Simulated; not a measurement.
A plane-wave run on ZrSiRu

input.yaml

```yaml
crystal:
  lattice:
    - [3.388725, 5.869443, 0.0]
    - [-3.388725, 5.869443, 0.0]
    - [0.0, 0.0, 3.723146]
  atoms:
    - { symbol: Ru, position: [0.248, 0.752, 0.0] }
    - { symbol: Ru, position: [0.752, 0.0, 0.0] }
    - { symbol: Ru, position: [0.0, 0.248, 0.0] }
    - { symbol: Zr, position: [0.58, 0.42, 0.5] }
    - { symbol: Zr, position: [0.42, 0.0, 0.5] }
    - { symbol: Zr, position: [0.0, 0.58, 0.5] }
    - { symbol: Si, position: [0.0, 0.0, 0.5] }
    - { symbol: Si, position: [0.3333, 0.3334, 0.0] }
    - { symbol: Si, position: [0.6667, 0.6666, 0.0] }
  symmetry: { tolerance: 0.0003 }
kpoints:
  mp_grid: { grid: [6, 6, 9], shift: [0, 0, 0] }
  band_path:
    path:
      - [0.0, 0.0, 0.0]
      - [0.49999999, 0.5, 0.0]
      - [0.33333332, 0.66666669, 0.0]
      - [0.0, 0.0, 0.0]
      - [0.0, 0.0, 0.5]
      - [0.49999999, 0.5, 0.5]
      - [0.33333332, 0.66666669, 0.5]
      - [0.0, 0.0, 0.5]
      - [0.49999999, 0.5, 0.5]
      - [0.49999999, 0.5, 0.0]
      - [0.33333332, 0.66666669, 0.5]
    npoints: 6
magnetization:
  spin_polarized: false
scf:
  occupations: { method: fermi_dirac }
  lower_state_search: "off"
  max_iter: 200
hamiltonian:
  pseudopotentials: { kind: paw }
  xc: pbe
basis:
  ecutwfc: 420
  fft_grid_basis: typed
output:
  forces: true
  stress: true
  eigenvalues: true
  bader: true
  populations: true
  elf: true
  write_potential: true
  volumetric_format: npy
  dos:
    e_range: [-12, 8]
    de: 0.05
    projected: { site_lists: { Ru: [Ru], Si: [Si], Zr: [Zr] } }
checkpoint:
  read: saved_state
```

The saved state is an earlier solution for the same cell, perhaps on another mesh. 

Parts of the output:

```
SCF iter   1: F=—  Δρ=1.04e-3  dr2=1.38e-3
SCF iter   2: F=—  Δρ=5.03e-4  dr2=3.25e-4
SCF iter   3: F=—  Δρ=7.49e-5  dr2=1.82e-5
SCF iter   4: F=—  Δρ=2.25e-5  dr2=8.15e-7
SCF iter   5: F=-32103.4366 eV  Δρ=4.14e-6  dr2=2.86e-8
SCF iter   6: F=-32103.4366 eV  Δρ=8.94e-7  dr2=1.29e-9
Free energy (F): -32103.4366 eV
Harris-Foulkes:  -32103.4366 eV  (|F-HF|=3.97e-10)
Internal energy: -32103.3053 eV  (E = F + TS)
E sigma→0 (E₀):  -32103.3709 eV
Entropy (-TS):   -0.1313 eV (-14.594 meV/atom)
Fermi energy:    15.9888 eV
--- Per-component energies (eV) ---
  E_band       = -605.3920
  E_kinetic    = 2669.1386
  E_local      = -7319.0133  (includes V_loc(G=0)·N_el)
  E_nonlocal   = 1342.9156
  E_hartree    = 2526.4916
  E_xc         = -1227.6251
  E_vxc        = -1437.9219  (∫ρ·V_xc dr)
  E_paw        = -20782.3946  (= ΣΔE_a)
  E_vpaw       = -913.4944  (= ΣTr[D̂ρ^β])
  E_aug_tail   = -0.0005  (compensation charges beyond the density's cutoff)
  E_ewald      = -9312.8176
  E_smearing   = -0.1313  (= −TS)
--- Stress (GPa, compression-positive) ---
       -5.5949       0.0000       0.0000
        0.0000      -5.5949       0.0000
        0.0000       0.0000      -3.2257
  P = ⅓ Tr σ = -4.8052 GPa (-48.052 kbar)
--- Löwdin populations: 9 sites ---
  site symbol       q [e]
     0     Ru     15.9483
     1     Ru     15.9483
     2     Ru     15.9483
     3     Zr     11.5677
     4     Zr     11.5677
     5     Zr     11.5677
     6     Si      4.1477
     7     Si      4.3294
     8     Si      4.3294
  spilling = 0.0067 (of n_electrons = 96.0000)
```

Origin: a database entry at a rescaled volume.

Timing: the run behind this (9 atoms in its input) took 2.5 min of wall time on one thread (processor not recorded). The program was a development build.
